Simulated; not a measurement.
# GaAs (P6_3mc): notebook

Runs on GaAs. Level: PBEsol. Tasks: band structure.

Everything below comes from runs of the program. Logs are shortened: lines on timing, memory, paths and dates and some standing lists are left out, and cuts for length are marked.

### Step 1. Starting point

It takes space group P6_3mc (No. 186, hexagonal). Conventional cell: a = 3.994 Å, b = 3.994 Å, c = 6.586 Å, α = 90.00°, β = 90.00°, γ = 120.00°. As (site symmetry 3m) has 4 Ga at 2.45 to 2.46 Å as nearest neighbours. Ga (site symmetry 3m) has 4 As at 2.45 to 2.46 Å as nearest neighbours.

Measurements of this composition are mostly on another form, of space group No. 216.

### Step 2. Band structure, PBEsol

Input file input.yaml:

```yaml
crystal:
  lattice:
    - [3.9935904432, 0.0, 0.0]
    - [-1.9967952216, 3.4585507761, 0.0]
    - [0.0, 0.0, 6.58610919]
  atoms:
    - { symbol: As, position: [0.6666666667, 0.3333333333, 0.8740159] }
    - { symbol: As, position: [0.3333333333, 0.6666666667, 0.3740159] }
    - { symbol: Ga, position: [0.6666666667, 0.3333333333, 0.4999841] }
    - { symbol: Ga, position: [0.3333333333, 0.6666666667, 0.9999841] }
kpoints:
  mp_grid: { grid: [8, 8, 4] }
  band_path:
    path:
      - [0.0, 0.0, 0.0]
      - [0.5, 0.0, 0.0]
      - [0.3333333333, 0.3333333333, 0.0]
      - [0.0, 0.0, 0.0]
      - [0.0, 0.0, 0.5]
      - [0.5, 0.0, 0.5]
      - [0.3333333333, 0.3333333333, 0.5]
      - [0.0, 0.0, 0.5]
    npoints: 10
scf:
  occupations: { method: fermi_dirac, width: 0.05 }
hamiltonian:
  xc: pbesol
  pseudopotentials:
    kind: all_electron
    lapw: { basis_error: 0.002 }
    relativity: none
output:
  forces: true
  stress: true
  eigenvalues: true
```

Potentials or basis: all-electron LAPW, non-relativistic.

The run is started by

```console
> dft run input.yaml --threads 2 --pin off --max-ram 8192MiB --backend cpu --events-out ev --progress --plain --runs-dir out
```

Standard output:

```text
Warning: RAYON_NUM_THREADS=2 ignored (pool sized by the plan → 2); use --threads N
LAPW: plane waves up to 8.727 Å⁻¹, error target 2.0e-3 eV per atom; Ga in spheres of 1.236 Å, 21 of its electrons in bands, Dirac shells []; As in spheres of 1.214 Å, 23 of its electrons in bands, Dirac shells [] (how accurate: hamiltonian.pseudopotentials.lapw.basis_error, Limitations)
Engine: dft, x86_64-unknown-linux-gnu
Pseudopotentials: kind: all_electron
Pseudopotential: As, LAPW, valence charge 23, lapw/all_electron/none/As, Schrödinger's equation, point nucleus
Pseudopotential: Ga, LAPW, valence charge 21, lapw/all_electron/none/Ga, Schrödinger's equation, point nucleus
Functional definition: PBEsol
  exchange = pbesol_x
  correlation = pbesol_c
Crystal: 4 atoms, lattice volume = 90.968 Å³
Basis set: ecut = 290.155355474954 eV, 1039 PW (Γ), exchange–correlation at level 2
Bands: 53, of which v1, the nominal top of the filled ones, is band 44 counted from 1 (43 counted from 0)
Symmetry: 12 space group operations
Space group: P63mc (ITA 186), of the structure as read, at distance tolerance 4.5e-5 Å
k-points: 30 of 256 (time reversal used)
Non-local potential: As, projectors of the file, none
Non-local potential: Ga, projectors of the file, none
Initial density: superposition of atomic densities (chi_scale 0.1, normalization cell, long waves kept (reshape's long-wave potential 0.00 eV rms))
Initial wavefunctions: plane waves of lowest kinetic energy (no species holds an atomic orbital)
Functional: x = pbesol(κ = 0.804, μ = 0.12345679012345678), c = pbesol(β = 0.046)
iter 1 solved again at ethr=1.30e-3 eV; its pass at ethr=1.00e-1 eV (dr2=1.14e0 eV) is discarded
SCF iter   1: F=—  HF=-226256.473020 eV  |F-HF|=—  |Δ(HF+E_count)|=         —  Δρ=3.07e-2  dr2=1.14e0  ethr=1.30e-3  ⟨swp⟩=2.0  Hψ=9764  notcnv=0
preconditioner: auto → Resta (q_TF=auto, 2.713 Å⁻¹)  ε∞=3.2  [insulator: Δε(μ)=1.254 eV  Ē_g=15.733 eV  σ=0.050 eV  W_gap=1.00  n_scr=34 (ndim 8)  ℏωp=23.4 eV  f_vac=0.102  D(μ)=0.00/eV (n_scr^D=0)  ε∞_Penn≈3.2]
SCF iter   2: F=—  HF=-226256.176311 eV  |F-HF|=—  |Δ(HF+E_count)|=   2.97e-1  Δρ=1.70e-2  dr2=3.45e-1  ethr=1.30e-3  ⟨swp⟩=2.0  Hψ=4710  notcnv=0
SCF iter   3: F=—  HF=-226256.120213 eV  |F-HF|=—  |Δ(HF+E_count)|=   5.61e-2  Δρ=6.86e-3  dr2=6.48e-2  ethr=3.92e-4  ⟨swp⟩=2.0  Hψ=4710  notcnv=0
SCF iter   4: F=—  HF=-226256.082545 eV  |F-HF|=—  |Δ(HF+E_count)|=   3.77e-2  Δρ=2.39e-3  dr2=1.01e-2  ethr=7.37e-5  ⟨swp⟩=2.0  Hψ=4591  notcnv=0
iter 5 solved again at ethr=7.31e-7 eV; its pass at ethr=1.15e-5 eV (dr2=6.43e-4 eV) is discarded
SCF iter   5: F=—  HF=-226256.081788 eV  |F-HF|=—  |Δ(HF+E_count)|=         —  Δρ=6.46e-4  dr2=6.42e-4  ethr=7.31e-7  ⟨swp⟩=2.0  Hψ=7686  notcnv=0
the basis was enlarged: its passes take 50.0 KiB over the memory plan, 2 of 2 planned eigensolver slots
SCF iter   6: F=—  HF=-226256.082374 eV  |F-HF|=—  |Δ(HF+E_count)|=   5.87e-4  Δρ=1.97e-4  dr2=4.76e-5  ethr=7.30e-7  ⟨swp⟩=3.0  Hψ=4667  notcnv=0
SCF iter   7: F=—  HF=-226256.082361 eV  |F-HF|=—  |Δ(HF+E_count)|=   1.34e-5  Δρ=8.24e-5  dr2=7.78e-6  ethr=5.41e-8  ⟨swp⟩=3.0  Hψ=4609  notcnv=0
SCF iter   8: F=—  HF=-226256.082378 eV  |F-HF|=—  |Δ(HF+E_count)|=   1.74e-5  Δρ=2.17e-5  dr2=6.29e-7  ethr=8.84e-9  ⟨swp⟩=3.0  Hψ=4682  notcnv=0
SCF iter   9: F=-226256.082380 eV  HF=-226256.082380 eV  |F-HF|=5.73e-8  |Δ(HF+E_count)|=   1.50e-6  Δρ=5.21e-6  dr2=3.16e-8  ethr=7.15e-10  ⟨swp⟩=3.0  Hψ=4682  notcnv=0
SCF 1 converged in 9 iterations: F = -226256.082380 eV  dr2 = 3.16e-8
NSCF: frozen V_eff on 71 k-points
SCF converged after 9 iterations
Free energy (F): -226256.082380 eV
Harris-Foulkes:  -226256.082380 eV  (|F-HF|=5.73e-8)
Internal energy: -226256.082379 eV  (E = F + TS)
E sigma→0 (E₀):  -226256.082379 eV
Entropy (-TS):   -0.000001 eV (-0.000 meV/atom)
Fermi energy:    9.783535 eV
--- Per-component energies (eV) ---
  E_band       = -4199.779674
  E_kinetic    = 226089.558059
  E_xc         = -8416.802310
  E_electrostatic = -443928.838127  (all electrons and nuclei)
  E_smearing   = -0.000001  (= −TS)
  E_closure    = 0.000000  (closes the sum)
  E_atoms      = -226237.532518  (free atoms, spherical and without spin; not in F)
  Σ components = -226256.082380   (vs F -226256.082380, Δ=0.00e0)
  Basis errors (estimates in eV, not in F): energy 8.5e-4 per atom: plane waves 7.6e-4 (4.6e-4 summed), levels above the bands 4.7e-66, relativity 0.0e0, radial functions 8.9e-5, core shells 9.2e-11; eigenvalues (radial functions only) 1.6e-6; not estimated: angular momenta, meshes, grids; target (lapw.basis_error) 2.0e-3; muffin-tin radii Ga 1.236 Å, As 1.214 Å
--- Forces (eV/Å), atoms counted from 1 ---
  atom   1  As    -0.00000000    -0.00000000    -0.01320407
  atom   2  As     0.00000000     0.00000000    -0.01320407
  atom   3  Ga     0.00000000    -0.00000000     0.01319603
  atom   4  Ga     0.00000000     0.00000000     0.01319603
  max |Σ_I F_I| component: 1.61e-5 eV/Å
--- Stress (GPa, compression-positive) ---
        0.411819      -0.000000       0.000000
       -0.000000       0.411819       0.000000
        0.000000      -0.000000       0.242891
  P = ⅓ Tr σ = 0.3555 GPa (3.555 kbar)
--- Band table (eV; the first three rows and the last of 30) ---
  k-point 0: bands = ["-168.7376", "-168.7376", "-129.1887", "-129.1887", "-117.2651", "-117.2651", "-117.2603", "-117.2603", "-117.2603", "-117.2603", "-83.7852", "-83.7852", "-83.7837", "-83.7837", "-83.7837", "-83.7837", "-26.9533", "-26.9531", "-26.9504", "-26.9504", "-26.9500", "-26.9500", "-26.9417", "-26.9417", "-26.9411", "-26.9411", "-6.1599", "-6.1078", "-6.1049", "-6.1049", "-6.0935", "-6.0935", "-6.0411", "-6.0411", "-6.0298", "-6.0298", "-3.1852", "-1.4163", "2.6858", "8.0419", "8.0419", "9.1102", "9.2931", "9.2931", "10.2444", "10.3465", "12.7265", "12.7265", "13.1048", "14.6328", "14.6328", "16.5571", "17.1773"]
  k-point 1: bands = ["-168.7376", "-168.7376", "-129.1887", "-129.1887", "-117.2651", "-117.2651", "-117.2603", "-117.2603", "-117.2603", "-117.2603", "-83.7852", "-83.7852", "-83.7837", "-83.7837", "-83.7837", "-83.7837", "-26.9533", "-26.9531", "-26.9503", "-26.9503", "-26.9501", "-26.9501", "-26.9416", "-26.9416", "-26.9412", "-26.9412", "-6.1524", "-6.1155", "-6.1036", "-6.1036", "-6.0955", "-6.0955", "-6.0391", "-6.0391", "-6.0311", "-6.0311", "-3.0076", "-1.8169", "3.4468", "7.3365", "8.1875", "8.1875", "9.0564", "9.0564", "10.4384", "11.4185", "12.9567", "12.9567", "13.2690", "14.2437", "14.2437", "16.9298", "17.1843"]
  k-point 2: bands = ["-168.7376", "-168.7376", "-129.1887", "-129.1887", "-117.2651", "-117.2651", "-117.2603", "-117.2603", "-117.2603", "-117.2603", "-83.7852", "-83.7852", "-83.7837", "-83.7837", "-83.7837", "-83.7837", "-26.9532", "-26.9532", "-26.9502", "-26.9502", "-26.9502", "-26.9502", "-26.9414", "-26.9414", "-26.9414", "-26.9414", "-6.1340", "-6.1340", "-6.0999", "-6.0999", "-6.0999", "-6.0999", "-6.0349", "-6.0349", "-6.0349", "-6.0349", "-2.5045", "-2.5045", "5.1882", "5.1882", "8.5798", "8.5798", "8.5798", "8.5798", "10.9820", "10.9820", "13.5331", "13.5331", "13.5331", "13.5331", "15.1556", "15.1556", "17.7462"]
  k-point 29: bands = ["-168.7376", "-168.7376", "-129.1887", "-129.1887", "-117.2651", "-117.2651", "-117.2603", "-117.2603", "-117.2603", "-117.2603", "-83.7852", "-83.7852", "-83.7837", "-83.7837", "-83.7837", "-83.7837", "-26.9526", "-26.9526", "-26.9502", "-26.9502", "-26.9499", "-26.9499", "-26.9412", "-26.9412", "-26.9409", "-26.9409", "-6.1718", "-6.1718", "-6.0802", "-6.0802", "-6.0783", "-6.0783", "-6.0403", "-6.0403", "-6.0349", "-6.0349", "-0.8374", "-0.8374", "2.7441", "2.7441", "5.5722", "5.5722", "7.5019", "7.5019", "11.4307", "11.4307", "13.9683", "13.9683", "14.7596", "14.7596", "17.0573", "17.0573", "18.0102"]
```

Run time: 88 s. Hardware: 2 threads of Intel Xeon at 2.50GHz (Skylake/Cascade Lake), shared host; peak memory 0.51 GiB.

Results:

| Item | Value |
| --- | --- |
| Free energy | -226256.0824 eV |
| Pressure | 0.4 GPa |
| Largest force | 0.013 eV/Å |
| Band gap on the k mesh | 0.95 eV, direct |
| Band gap along the path | 0.95 eV, direct |

Forces in eV/Å, atoms in the order of the input:
```
As   0.000  0.000 -0.013
As   0.000  0.000 -0.013
Ga   0.000  0.000  0.013
Ga   0.000  0.000  0.013
```

Stress tensor (GPa, compression positive):
```
0.41 0.00 0.00
0.00 0.41 0.00
0.00 0.00 0.24
```

Levels at the corners of the path, in eV from the valence-band top:
```tsv
point	band 40	band 41	band 42	band 43	band 44	band 45	band 46	band 47	band 48	band 49
Γ	-1.25	-1.25	-0.18	0.00	0.00	0.95	1.05	3.43	3.43	3.81
M	-5.67	-4.13	-2.73	-2.45	-1.22	1.32	2.49	3.69	4.47	5.50
K	-6.08	-4.58	-3.09	-3.09	-2.86	2.07	4.88	4.88	6.39	6.39
Γ	-1.25	-1.25	-0.18	0.00	0.00	0.95	1.05	3.43	3.43	3.81
A	-4.10	-0.71	-0.71	-0.71	-0.71	1.69	1.69	4.24	4.24	4.24
L	-6.59	-2.20	-2.20	-2.11	-2.11	1.38	1.38	2.85	2.85	6.76
H	-6.57	-3.89	-3.89	-1.75	-1.75	2.16	2.16	4.60	4.60	6.22
A	-4.10	-0.71	-0.71	-0.71	-0.71	1.69	1.69	4.24	4.24	4.24
```

Caveat: relativity is left out, which matters for the heavier elements. As with any semilocal functional, this PBEsol gap is likely too small.

### Step 3. Band structure, PBEsol

Edit input.yaml of step 2 so:

```diff
@@ -27,6 +27,3 @@
   xc: pbesol
-  pseudopotentials:
-    kind: all_electron
-    lapw: { basis_error: 0.002 }
-    relativity: none
+  pseudopotentials: { kind: all_electron, datasets: crystal }
 output:
@@ -35 +32,3 @@
   eigenvalues: true
+  elf: true
+  volumetric_format: npy
```

Potentials or basis: all-electron PAW datasets made for the crystal.

The run is started by

```console
> dft run input.yaml --threads 2 --pin off --max-ram 8192MiB --backend cpu --events-out ev --progress --plain --runs-dir out
```

Wall time 59 s (2 threads of Intel Xeon at 2.50GHz (Skylake/Cascade Lake), shared host); peak memory 0.85 GiB.

The run converged. Its results:

* Free energy: -228682.9754 eV
* Pressure: -0.3 GPa
* Largest force: 0.007 eV/Å
* Band gap on the k mesh: 0.40 eV, direct
* Band gap along the path: 0.40 eV, direct

Forces on the atoms (eV/Å):
```
As   0.000  0.000 -0.007
As   0.000  0.000 -0.007
Ga   0.000  0.000  0.007
Ga   0.000  0.000  0.007
```

Stress tensor (GPa, compression positive):
```
-0.27  0.00  0.00
 0.00 -0.27  0.00
 0.00  0.00 -0.40
```

Levels at the corners of the path, in eV from the valence-band top:
```
point  band 16  band 17  band 18  band 19  band 20  band 21
    Γ    -0.19     0.00     0.00     0.40     0.64     3.45
    M    -2.73    -2.45    -1.23     1.24     2.23     3.71
    K    -3.09    -3.09    -2.85     2.12     4.69     4.69
    Γ    -0.19     0.00     0.00     0.40     0.64     3.45
    A    -0.71    -0.71    -0.71     1.37     1.37     4.26
    L    -2.22    -2.11    -2.11     1.20     1.20     2.84
    H    -3.88    -1.75    -1.75     1.98     1.98     4.64
    A    -0.71    -0.71    -0.71     1.37     1.37     4.26
```

### Step 4. Band structure, PBEsol

Edit input.yaml of step 3 so:

```diff
@@ -27,3 +27,6 @@
   xc: pbesol
-  pseudopotentials: { kind: all_electron, datasets: crystal }
+  pseudopotentials:
+    kind: all_electron
+    lapw: { basis_error: 0.002 }
+    dirac_shells: { As: ["3p"], Ga: ["3p"] }
 output:
@@ -32,3 +35 @@
   eigenvalues: true
-  elf: true
-  volumetric_format: npy
```

Potentials or basis: all-electron LAPW, inner shells corrected to Dirac's equation.

The run is started by

```console
> dft run input.yaml --threads 2 --pin off --max-ram 8192MiB --backend cpu --events-out ev --progress --plain --runs-dir out
```

It took 82 s on 2 threads of Intel Xeon at 2.50GHz (Skylake/Cascade Lake), shared host; peak memory 0.52 GiB.

It converged, with:

* Free energy: -228693.9137 eV
* Pressure: -0.3 GPa
* Largest force: 0.007 eV/Å
* Band gap on the k mesh: 0.40 eV, direct
* Band gap along the path: 0.40 eV, direct

Forces in eV/Å, atoms in the order of the input:
```
As   0.000  0.000 -0.007
As   0.000  0.000 -0.007
Ga   0.000  0.000  0.007
Ga   0.000  0.000  0.007
```

Stress tensor (GPa, compression positive):
```
-0.26  0.00  0.00
 0.00 -0.26  0.00
 0.00  0.00 -0.39
```

Levels at the corners of the path, in eV from the valence-band top:
```tsv
point	band 40	band 41	band 42	band 43	band 44	band 45	band 46	band 47	band 48	band 49
Γ	-1.25	-1.25	-0.19	0.00	0.00	0.40	0.63	3.45	3.45	3.81
M	-5.87	-4.15	-2.73	-2.45	-1.23	1.24	2.23	3.71	4.51	5.49
K	-6.31	-4.58	-3.09	-3.09	-2.85	2.12	4.69	4.69	6.24	6.24
Γ	-1.25	-1.25	-0.19	0.00	0.00	0.40	0.63	3.45	3.45	3.81
A	-4.29	-0.71	-0.71	-0.71	-0.71	1.37	1.37	4.26	4.26	4.26
L	-6.76	-2.22	-2.22	-2.11	-2.11	1.20	1.20	2.84	2.84	6.78
H	-6.75	-3.88	-3.88	-1.75	-1.75	1.98	1.98	4.64	4.64	6.16
A	-4.29	-0.71	-0.71	-0.71	-0.71	1.37	1.37	4.26	4.26	4.26
```

A hybrid or GW would open this gap; PBEsol tends to underestimate it.

### Step 5. The runs side by side

```csv
potentials or basis,cutoff (eV),basis error allowed,gap on the mesh (eV),pressure (GPa),largest force (eV/Å)
"all-electron LAPW, non-relativistic",290,0.002 eV/atom,0.95,0.4,0.01
all-electron PAW datasets made for the crystal,220,-,0.40,-0.3,0.01
"all-electron LAPW, inner shells corrected to Dirac's equation",291,0.002 eV/atom,0.40,-0.3,0.01
```

Alike in all rows: task band structure; level PBEsol; no spin polarisation; cell as given; k mesh 8 × 8 × 4; smearing fermi-dirac 0.05 eV.

Caveats: relativity is left out, which matters for the heavier elements (some runs).

Compare energies only between runs with the same functional and basis.
